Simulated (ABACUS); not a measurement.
NaFeO2 under changes of volume

One of the cells (10.525 Å³/atom); the others are scaled copies at fixed shape and fractional positions:

```xyz
4
Lattice="1.5090 0.8712 5.3371 -1.5090 0.8712 5.3371 0.0000 -1.7424 5.3371" Properties=species:S:1:pos:R:3 pbc="T T T"
Fe    0.0000    0.0000    8.0056
Na    0.0000    0.0000    0.0000
O     0.0000    0.0000    3.7604
O     0.0000    0.0000   12.2508
```

The cell is a database's computed one.

| Property | Result |
| --- | --- |
| Program | ABACUS 3.10.1 |
| Functional | PBE |
| Potentials or basis | PseudoDojo NC SR 0.4.1 PBE standard |
| Cutoff | 1225 eV |
| Density cutoff | 4898 eV |
| Basis | plane waves |
| k mesh | 10 × 10 × 10 |
| Occupations | fermi-dirac, width 0.05 eV |
| Spin | collinear spin, ferromagnetic start |
| Starting moments | [3.0, 0.0, 0.0, 0.0] μB |

```tsv
volume (Å³/atom)	energy over the lowest point (meV/atom)	pressure (GPa)	moment (μB per cell)	largest force (eV/Å)
9.893	49.33	16.2	4.88	0.639
10.104	30.27	12.3	4.92	0.470
10.314	16.23	8.7	4.95	0.308
10.525	6.78	5.4	4.97	0.153
10.735	?	?	?	?
10.946	0.00	-0.3	4.99	0.119
11.156	1.93	-2.8	4.99	0.240
```

Question: What does the run at 10.735 Å³/atom give?

Answer: Energy over the lowest point 1.49 meV/atom; pressure 2.4 GPa; moment 4.98 μB per cell; largest force 0.012 eV/Å.

Worked out: A Birch-Murnaghan fit of order 3 (a polynomial in V^(-2/3)) to the other rows has its minimum at 10.93 Å³/atom with B0 = V·E''(V) = 137 GPa and B' = 3.8 at fixed shape and positions, which overstates the stiffness. It gives 1.50 meV/atom at 10.735 Å³/atom, against the run's 1.49, and -dE/dV = 2.5 GPa, against 2.4. A parabola through the other rows of the moment, of slope 0.0478 μB per Å³/atom there, gives 4.98 μB, against the run's 4.98.

Energies are extrapolated to zero smearing.

Caveats: a cell with one magnetic atom can't hold antiferromagnetic order, which such compounds often take.

Time and hardware: 7 timed runs behind this (PBE equation of state; inputs of 4 atoms) needed 2.1 to 3.1 min of wall time each (median 2.2 min), on 4 MPI ranks of AMD EPYC 9R45 (Zen 5). Launch command: `OMP_NUM_THREADS=1 mpirun -np 4 abacus > log`. The hosts were shared, so the times are rough.
